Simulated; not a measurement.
The system is CrB2.

```xyz
6
Lattice="-1.4850 2.5721 3.0700 2.9700 0.0000 3.0700 1.4850 2.5721 0.0000" Properties=species:S:1:pos:R:3 pbc="T T T"
Cr    0.0000    0.0000    0.0000
Cr    1.4850    2.5721    3.0700
B     1.4850    0.8574    1.5350
B     2.9700    3.4295    4.6050
B     0.0000    1.7147    1.5350
B     1.4850    4.2868    4.6050
```

The cell isn't the ideal one: another cell of the same crystal, with 6 atoms.

Base run:

* Program: an electronic-structure code
* Functional: PBE
* Potentials or basis: built-in PAW
* Cutoff: 420 eV (not typed: the program's choice for these potentials)
* k mesh: 8 × 8 × 8
* Occupations: fermi-dirac, width 0.05 eV
* Spin: no spin polarisation

Its results: band gap on the k mesh none (metal or under the smearing width); pressure -8.7 GPa; largest force 0.024 eV/Å.

Question: The run is repeated on the same cell with these changes: spin from no spin polarisation to non-collinear spin, random start. What comes out?

Answer: Band gap on the k mesh none (metal or under the smearing width); pressure -2.9 GPa; net moment 0.00 μB per cell; largest force 0.055 eV/Å.

Of two timed runs behind this (PBE single point; inputs of 6 atoms), the shorter needed 4.7 s of wall time and the longer 3.1 min, on 2 threads of Intel Xeon at 2.7 GHz. The hosts were shared, and the program was a development build.
